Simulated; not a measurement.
## CuSiO$_{3}$: computed properties

Level of theory: DFT PBEsol, scalar-relativistic, plane waves, PAW.

Cutoff 420 eV; k points 4×12×8 on the computed 10-atom cell (Γ-centred); Gaussian smearing, width 0.02 eV; collinear spin from starting moments 0 0 0.71 0.71 0.15 0.15 0.15 0.15 0 0 μB.

The structure is relaxed at this level of theory with its symmetry kept. Whether it is the stable form of this composition wasn't checked.

```
Si Cu O
1.0
     8.71327    0.00000    0.00000
     0.00000    2.83533    0.00000
     0.00000    0.00000    4.80791
Si Cu O
2 2 6
Cartesian
  6.5350 1.4177 4.2800
  2.1783 1.4177 0.5279
  4.3566 0.0000 2.4040
  0.0000 0.0000 2.4040
  5.1756 1.4177 3.3838
  3.5377 1.4177 1.4241
  7.8943 1.4177 3.3838
  0.8190 1.4177 1.4241
  2.1783 0.0000 4.4632
  6.5350 0.0000 0.3447
```

```
Space group                                                                                                                                 : Pmma (No. 51)
Volume per atom                                                                                                                             : 11.88 Å³
Formation energy from the elements' standard states (uncorrected)                                                                           : -1.861 eV/atom
Kohn–Sham band gap                                                                                                                          : 0.31 eV, indirect from Γ to (0.000, 0.271, -0.500)
Löwdin character of the top 1 eV of the valence band                                                                                        : Cu 3d 48 %, O 2p 46 %
Löwdin character of the lowest 1 eV of the conduction band                                                                                  : Cu 3d 58 %, O 2p 33 % (semilocal functionals without a Hubbard U place empty 3d levels too low)
Electron masses at the edge by Cartesian direction of the standard setting (m_e; degenerate bands sorted by energy; no spin-orbit coupling) : x: 2.0; y: 1.7; z: 5.5
Hole masses at the edge by Cartesian direction of the standard setting (m_e; degenerate bands sorted by energy; no spin-orbit coupling)     : x: 3.7; y: 0.97; z: 17
Bader charges (e)                                                                                                                           : Si (2 in the cell) 3.23, Cu (2 in the cell) 1.15, O (4 in the cell) -1.38, O (2 in the cell) -1.62
Total moment                                                                                                                                : 2.00 μB per cell
Site moments (μB; atoms counted from 1 over the whole cell)                                                                                 : Cu (atom 3) 0.65, Cu (atom 4) 0.65, O (atom 5) 0.13, O (atom 6) 0.13, O (atom 7) 0.13, O (atom 8) 0.13
```

Each cell of CuSiO3 holds layers, and where no dispersion correction was added their binding is poorly described.

Only this magnetic start was tried.

Cost: 8 runs of about 37 core-minutes in all, on Intel Xeon 6975P-C (Granite Rapids) (shared hosts).